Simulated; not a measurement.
# Al3Ru2: convergence and cost

One table from this session's results is given with a row withheld; the runs are named, their logs left out.

Method: DFT PBE, scalar-relativistic, plane waves, PAW for the base; runs at other levels say so in their headings and inputs.

1 further run of the same task is left out (set aside as unsound or not needed).

**Starting point**

It takes space group I4/mmm (No. 139, tetragonal). The conventional cell has a = 3.078 Å, b = 3.078 Å, c = 14.286 Å, α = 90.00°, β = 90.00°, γ = 90.00°. Around Al (site symmetry 4/mmm) lie 8 Ru at 2.65 Å and 2 Al at 2.77 Å. Around Al (site symmetry 4mm) lie 5 Ru at 2.51 to 2.86 Å and 5 Al at 2.70 to 2.77 Å. Ru (site symmetry 4mm) has 9 Al at 2.51 to 2.86 Å as nearest neighbours.

Coordinates:

```cif
data_structure
_symmetry_space_group_name_H-M 'I4/mmm'
_symmetry_Int_Tables_number 139
_cell_length_a 3.0778
_cell_length_b 3.0778
_cell_length_c 14.2862
_cell_angle_alpha 90.000
_cell_angle_beta 90.000
_cell_angle_gamma 90.000
_cell_volume 135.33
loop_
_atom_site_label
_atom_site_type_symbol
_atom_site_symmetry_multiplicity
_atom_site_Wyckoff_symbol
_atom_site_fract_x
_atom_site_fract_y
_atom_site_fract_z
_atom_site_occupancy
Al1 Al 2 a 0.00000 0.00000 0.00000 1
Al2 Al 4 e 0.50000 0.50000 0.30618 1
Ru1 Ru 4 e 0.50000 0.50000 0.10587 1
```

Source of the structure: the Materials Project (structure only). It is taken as it stands there.

**The base run, which the others are set against**

File input.yaml:

```yaml
crystal:
  lattice:
    - [-1.538900875, 1.538900875, 7.14310203]
    - [1.538900875, -1.538900875, 7.14310203]
    - [1.538900875, 1.538900875, -7.14310203]
  atoms:
    - { symbol: Al, position: [0.0, 0.0, 0.0] }
    - { symbol: Al, position: [0.80618462, 0.80618462, 0.0] }
    - { symbol: Al, position: [0.19381538, 0.19381538, 0.0] }
    - { symbol: Ru, position: [0.60586857, 0.60586857, 0.0] }
    - { symbol: Ru, position: [0.39413143, 0.39413143, 0.0] }
basis:
  ecutwfc: 420
kpoints:
  mp_grid: { grid: [16, 16, 16] }
hamiltonian:
  xc: pbe
scf:
  occupations: { method: gaussian, width: 0.1 }
output:
  forces: true
  stress: true
  eigenvalues: true
  populations: true
```

It was run beforehand and gave: -2674.6532 eV/atom at zero smearing, pressure 3.97 GPa, largest force 0.082 eV/Å, no gap on the mesh, in 6 SCF cycles and 36 s.

The first run:

File input.yaml:

```yaml
crystal:
  lattice:
    - [-1.538900875, 1.538900875, 7.14310203]
    - [1.538900875, -1.538900875, 7.14310203]
    - [1.538900875, 1.538900875, -7.14310203]
  atoms:
    - { symbol: Al, position: [0.0, 0.0, 0.0] }
    - { symbol: Al, position: [0.80618462, 0.80618462, 0.0] }
    - { symbol: Al, position: [0.19381538, 0.19381538, 0.0] }
    - { symbol: Ru, position: [0.60586857, 0.60586857, 0.0] }
    - { symbol: Ru, position: [0.39413143, 0.39413143, 0.0] }
basis:
  ecutwfc: 420
kpoints:
  mp_grid: { grid: [16, 16, 16] }
hamiltonian:
  xc: lda
scf:
  occupations: { method: gaussian, width: 0.1 }
output:
  forces: true
  stress: true
  eigenvalues: true
  write_density: true
  write_potential: true
  elf: true
  volumetric_format: npy
relax:
  adjacent_minimum: "off"
  f_tol: 0.01
  max_steps: 60
  cell: { stress_tol: 0.05 }
```

Run with:

```
> dft run input.yaml --threads 1 --pin off --max-ram 2560MiB --backend cpu --events-out ev --progress --plain --runs-dir out
```

Steps of the session up to this table: Relaxation, functional: LDA; Relaxation, functional: PBEsol; Relaxation, functional: PBE; Relaxation, functional: r2SCAN.

One table of the session follows, with a row left open; its other results are not shown here.

```
functional  a (Å)   c (Å)  volume (Å³/atom)
       LDA      ?       ?                 ?
    PBEsol  3.073  14.252             13.46
       PBE  3.102  14.360             13.81
    r2SCAN  3.077  14.274             13.52
```

Estimate the missing values for LDA.

The run gave: a (Å): 3.051; c (Å): 14.132; volume (Å³/atom): 13.16. In the column «a (Å)» it is the lowest.

The times were taken beside other jobs on the same host; read them as orders of magnitude.

Wall-clock times with 5 atoms in the input, where recorded: PBE single point, 36 s; PBEsol cell relaxation, 2.2 min; PBE cell relaxation, 2.7 min; LDA cell relaxation, 3.1 min; r2SCAN cell relaxation, 4.8 min. They ran on one thread of Arm Neoverse V1. The times give a sense of scale, and aren't a controlled comparison. The machines were shared, and the program was a development build.
